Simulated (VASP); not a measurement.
# ScS (Fm-3m) in VASP: further runs

Runs on ScS. Level: PBE. Tasks: single point.

Everything below comes from runs of VASP 6.6.1. Logs are shortened: lines on timing, memory, paths and dates and some standing lists are left out, and cuts for length are marked.

## (1) The cell of the first run

It takes space group Fm-3m (No. 225, cubic). The conventional cell has a = 5.321 Å, b = 5.321 Å, c = 5.321 Å, α = 90.00°, β = 90.00°, γ = 90.00°. Around Sc (site symmetry m-3m) lie 6 S at 2.66 Å. Around S (site symmetry m-3m) lie 6 Sc at 2.66 Å.

## (2) Single point, PBE (strain +0.030 along x and y, +0.030 along z, atoms carried along)

INCAR

```
SYSTEM = ScS
PREC = Accurate
ENCUT = 520
EDIFF = 1E-6
ISMEAR = 0
SIGMA = 0.15
LREAL = .FALSE.
LASPH = .TRUE.
NELM = 60
ALGO = Normal
ISIF = 2
LWAVE = .FALSE.
LCHARG = .FALSE.
GGA = PE
NBANDS = 16
```

KPOINTS

```
Automatic mesh
0
G
  16 16 16
  0 0 0
```

POSCAR

```
ScS
1.0
    0.0000000000      2.6604900000      2.6604900000
    2.6604900000      0.0000000000      2.6604900000
    2.6604900000      2.6604900000      0.0000000000
Sc S
1 1
Direct
    0.5000000000      0.5000000000      0.5000000000
    0.0000000000      0.0000000000      0.0000000000
```

Potentials or basis: VASP PAW PBE potentials, release 64 (Sc_sv, S).

Started as:

```sh
> cat potpaw_PBE.64/Sc_sv/POTCAR potpaw_PBE.64/S/POTCAR > POTCAR
> mpirun -np 1 vasp_std > vasp.out
```

OUTCAR:

```text
SYSTEM = ScS
   PREC = Accurate
   ENCUT = 520
   EDIFF = 1E-6
   ISMEAR = 0
   LREAL = .FALSE.
   LASPH = .TRUE.
   NELM = 60
   ISIF = 2
   GGA = PE

 ion  position               nearest neighbor table
   1  0.500  0.500  0.500-   2 2.66   2 2.66   2 2.66   2 2.66   2 2.66   2 2.66
   2  0.000  0.000  0.000-   1 2.66   1 2.66   1 2.66   1 2.66   1 2.66   1 2.66

  LATTYP: Found a face centered cubic cell.
 ALAT       =     5.3209800000

  Lattice vectors:

 A1 = (   0.0000000000,   2.6604900000,   2.6604900000)
 A2 = (   2.6604900000,   0.0000000000,   2.6604900000)
 A3 = (   2.6604900000,   2.6604900000,   0.0000000000)

Analysis of symmetry for initial positions (statically):
=====================================================================
 Subroutine PRICEL returns:
 Original cell was already a primitive cell.

 Routine SETGRP: Setting up the symmetry group for a
 face centered cubic supercell.

 Subroutine GETGRP returns: Found 48 space group operations
 (whereof 48 operations were pure point group operations)
 out of a pool of 48 trial point group operations.

The static configuration has the point symmetry O_h .

Analysis of symmetry for dynamics (positions and initial velocities):
=====================================================================
 Subroutine PRICEL returns:
 Original cell was already a primitive cell.

 Routine SETGRP: Setting up the symmetry group for a
 face centered cubic supercell.

 Subroutine GETGRP returns: Found 48 space group operations
 (whereof 48 operations were pure point group operations)
 out of a pool of 48 trial point group operations.

The dynamic configuration has the point symmetry O_h .

 Subroutine INISYM returns: Found 48 space group operations
 (whereof 48 operations are pure point group operations),
 and found     1 'primitive' translations

----------------------------------------------------------------------------------------

                                     Primitive cell

  volume of cell :      37.6630

  direct lattice vectors                    reciprocal lattice vectors
     0.000000000  2.660490000  2.660490000    -0.187935305  0.187935305  0.187935305
     2.660490000  0.000000000  2.660490000     0.187935305 -0.187935305  0.187935305
     2.660490000  2.660490000  0.000000000     0.187935305  0.187935305 -0.187935305

  length of vectors
     3.762501041  3.762501041  3.762501041     0.325513497  0.325513497  0.325513497

  position of ions in fractional coordinates (direct lattice)
     0.500000000  0.500000000  0.500000000
     0.000000000  0.000000000  0.000000000

  ion indices of the primitive-cell ions
   primitive index   ion index
                 1           1
                 2           2

----------------------------------------------------------------------------------------

 KPOINTS: Automatic mesh

Automatic generation of k-mesh.
 Grid dimensions read from file:
 generate k-points for:   16   16   16

 Generating k-lattice:

  Cartesian coordinates                     Fractional coordinates (reciprocal lattice)
    -0.011745957  0.011745957  0.011745957     0.062500000  0.000000000  0.000000000
     0.011745957 -0.011745957  0.011745957     0.000000000  0.062500000  0.000000000
     0.011745957  0.011745957 -0.011745957     0.000000000  0.000000000  0.062500000

  Length of vectors
     0.020344594  0.020344594  0.020344594

  Shift w.r.t. Gamma in fractional coordinates (k-lattice)
     0.000000000  0.000000000  0.000000000

 Subroutine IBZKPT returns following result:
 ===========================================

 Found    145 irreducible k-points:

 Following reciprocal coordinates:
            Coordinates               Weight
  0.000000  0.000000  0.000000      1.000000
  0.062500  0.000000  0.000000      8.000000
  0.125000  0.000000  0.000000      8.000000
  0.187500  0.000000  0.000000      8.000000
  0.250000  0.000000  0.000000      8.000000
  0.312500  0.000000  0.000000      8.000000
[... 16 lines left out ...]
 -0.125000  0.062500  0.000000     24.000000
 -0.062500  0.062500  0.000000     12.000000
 [... further k-points ...]
   k-points           NKPTS =    145   k-points in BZ     NKDIM =    145   number of bands    NBANDS=     16
   number of dos      NEDOS =    301   number of ions     NIONS =      2
   total plane-waves  NPLWV =  21952
   dimension x,y,z NGX =    28 NGY =   28 NGZ =   28
   dimension x,y,z NGXF=    56 NGYF=   56 NGZF=   56
   ions per type =               1   1
   NGX,Y,Z   is equivalent  to a cutoff of  12.37, 12.37, 12.37 a.u.
   NGXF,Y,Z  is equivalent  to a cutoff of  24.74, 24.74, 24.74 a.u.
 SYSTEM =  ScS
   PREC   = accura    normal or accurate (medium, high low for compatibility)
   ISTART =      0    job   : 0-new  1-cont  2-samecut
   ICHARG =      2    charge: 1-file 2-atom 10-const
   ISPIN  =      1    spin polarized calculation?
   LNONCOLLINEAR =      F non collinear calculations
   LSORBIT =      F    spin-orbit coupling
   LASPH  =      T    aspherical Exc in radial PAW
   ENCUT  =  520.0 eV  38.22 Ry    6.18 a.u.   7.00  7.00  7.00*2*pi/ulx,y,z
   NELM   =     60;   NELMIN=  2; NELMDL= -5     # of ELM steps
   EDIFF  = 0.1E-05   stopping-criterion for ELM
   LREAL  =      F    real-space projection
   EDIFFG = 0.1E-04   stopping-criterion for IOM
   NSW    =      0    number of steps for IOM
   IBRION =     -1    ionic relax: 0-MD 1-quasi-New 2-CG
   NFREE  =      0    steps in history (QN), initial steepest desc. (CG)
   ISIF   =      2    stress and relaxation
   ISYM   =      2    0-nonsym 1-usesym 2-fastsym
   POTIM  = 0.5000    time-step for ionic-motion
   TEBEG  =    0.0;   TEEND  =   0.0 temperature during run
   PSTRESS=    0.0 pullay stress
   NELECT =      17.0000    total number of electrons
   NUPDOWN=      -1.0000    fix difference up-down
   EMIN   =  10.00;   EMAX   =-10.00  energy-range for DOS
   EFERMI =   0.00;   METHOD = LEGACY
   ISMEAR =     0;   SIGMA  =   0.15  broadening in eV -4-tet -1-fermi 0-gaus
   EFERMI_NEDOS =   21; number of points for ismear=-14 and -15
   IALGO  =     38    algorithm
   IMIX   =      4    mixing-type and parameters
     AMIX     =   0.40;   BMIX     =  1.00
     AMIX_MAG =   1.60;   BMIX_MAG =  1.00
  volume/ion in A,a.u.               =      18.83       127.08
  Fermi-wavevector in a.u.,A,eV,Ry     =   1.255797  2.373113 21.456749  1.577027
  Thomas-Fermi vector in A             =   2.389536
   LORBIT       =      0    0 simple, 1 ext, 2 COOP (PROOUT), +10 PAW based schemes
   GGA     = PE    functional components
   LHFCALC =     F    Hartree Fock is set to
   AEXX    =    0.0000 exact exchange contribution
   IVDW    =     0    specifies the selected vdW correction
   LEPSILON=     F    determine dielectric tensor
   LRPA    =     F    only Hartree local field effects (RPA)
 non-spin polarized calculation
 Gauss-broadening in eV      SIGMA  =   0.15
  energy-cutoff  :      520.00
  volume of cell :       37.66
 maximum number of plane-waves:      1036
   NGX = 13   NGY = 13   NGZ = 13

 number of electron      16.9999997 magnetization

 Free energy of the ion-electron system (eV)
  ---------------------------------------------------
  ext. energy  EPLUGINS =         0.00000000
  ---------------------------------------------------
  free energy    TOTEN  =       -14.08781719 eV

  energy without entropy =      -14.07484551  energy(sigma->0) =      -14.08133135

 E-fermi :   7.0243     XC(G=0): -10.4802

 val. band max:        7.0108877944   @ k =  -0.4375   0.3750   0.1875
 cond. band min:       7.0255668378   @ k =   0.4375   0.1875   0.0625
 fundamental gap:      0.0146790435
 Fermi energy:         7.0243037226

 k-point     1 :       0.0000    0.0000    0.0000
  band No.  band energies     occupation
      1     -43.5495      2.00000
      2     -22.1525      2.00000
      3     -22.1525      2.00000
      4     -22.1525      2.00000
      5      -8.2413      2.00000
      6       3.9613      2.00000
[... 8 lines left out ...]
     15      15.4970      0.00000
     16      16.7800      0.00000

 k-point     2 :       0.0625    0.0000    0.0000
  band No.  band energies     occupation
      1     -43.5491      2.00000
      2     -22.1578      2.00000
      3     -22.1530      2.00000
      4     -22.1530      2.00000
      5      -8.2037      2.00000
      6       3.6937      2.00000
[... 8 lines left out ...]
     15      15.3646      0.00000
     16      16.7175      0.00000

 k-point     3 :       0.1250    0.0000    0.0000
  band No.  band energies     occupation
      1     -43.5479      2.00000
      2     -22.1725      2.00000
      3     -22.1545      2.00000
      4     -22.1545      2.00000
      5      -8.0942      2.00000
      6       3.0584      2.00000
[... 8 lines left out ...]
     15      14.9837      0.00000
     16      16.4836      0.00000

 k-point     4 :       0.1875    0.0000    0.0000
  band No.  band energies     occupation
      1     -43.5461      2.00000
      2     -22.1945      2.00000
      3     -22.1565      2.00000
      4     -22.1565      2.00000
      5      -7.9233      2.00000
      6       2.2917      2.00000
[... 8 lines left out ...]
     15      14.5102      0.00000
     16      15.9865      0.00000
[... 324 lines left out ...]
 k-point    22 :      -0.1875    0.0625    0.0000
  band No.  band energies     occupation
      1     -43.5452      2.00000
      2     -22.2037      2.00000
      3     -22.1622      2.00000
      4     -22.1557      2.00000
      5      -7.8308      2.00000
      6       1.9591      2.00000
[... 8 lines left out ...]
     15      14.3801      0.00000
     16      15.4012      0.00000

 k-point    23 :      -0.1250    0.0625    0.0000
  band No.  band energies     occupation
      1     -43.5471      2.00000
      2     -22.1812      2.00000
      3     -22.1591      2.00000
      4     -22.1539      2.00000
      5      -8.0141      2.00000
      6       2.6691      2.00000
[... 8 lines left out ...]
     15      14.8036      0.00000
     16      15.9188      0.00000

 k-point    24 :      -0.0625    0.0625    0.0000
  band No.  band energies     occupation
      1     -43.5484      2.00000
      2     -22.1650      2.00000
      3     -22.1559      2.00000
      4     -22.1529      2.00000
      5      -8.1426      2.00000
      6       3.2981      2.00000
[... 8 lines left out ...]
     15      15.1841      0.00000
     16      16.3625      0.00000

 [... further k-points ...]
[... 5 lines left out ...]
  --------------------------------------------------------------------------------------
  -------------------------------------------------------------------------------------
  Total       -1.1682288     -1.1682288     -1.1682288     -0.0000000      0.0000000      0.0000000
  in kB      -49.6962479    -49.6962479    -49.6962479     -0.0000000      0.0000000      0.0000000
  external PRESSURE =     -49.6962479 kB  Pullay stress =       0.0000000 kB

 VOLUME and BASIS-vectors are now :
 -----------------------------------------------------------------------------
  energy-cutoff  :      520.00
  volume of cell :       37.66
      direct lattice vectors                 reciprocal lattice vectors
     0.000000000  2.660490000  2.660490000    -0.187935305  0.187935305  0.187935305
     2.660490000  0.000000000  2.660490000     0.187935305 -0.187935305  0.187935305
     2.660490000  2.660490000  0.000000000     0.187935305  0.187935305 -0.187935305

 POSITION                                       TOTAL-FORCE (eV/Angst)
 -----------------------------------------------------------------------------------
      2.66049      2.66049      2.66049        -0.000000      0.000000     -0.000000
      0.00000      0.00000      0.00000         0.000000     -0.000000      0.000000
 -----------------------------------------------------------------------------------
    total drift:                                0.000000      0.000000      0.000000

  FREE ENERGIE OF THE ION-ELECTRON SYSTEM (eV)
  ---------------------------------------------------
  free  energy   TOTEN  =       -14.0878171859 eV

  energy  without entropy=      -14.0748455130  energy(sigma->0) =      -14.08133135
```

Run time: 43 s. Hardware: 1 thread of AMD EPYC 9R45 (Zen 5), shared host; peak memory 0.19 GiB.

Results:

```
Free energy            : -14.0878 eV
Pressure               : -5.0 GPa
Band gap on the k mesh : none (metal or under the smearing width)
```

[end of part 1 of 2]
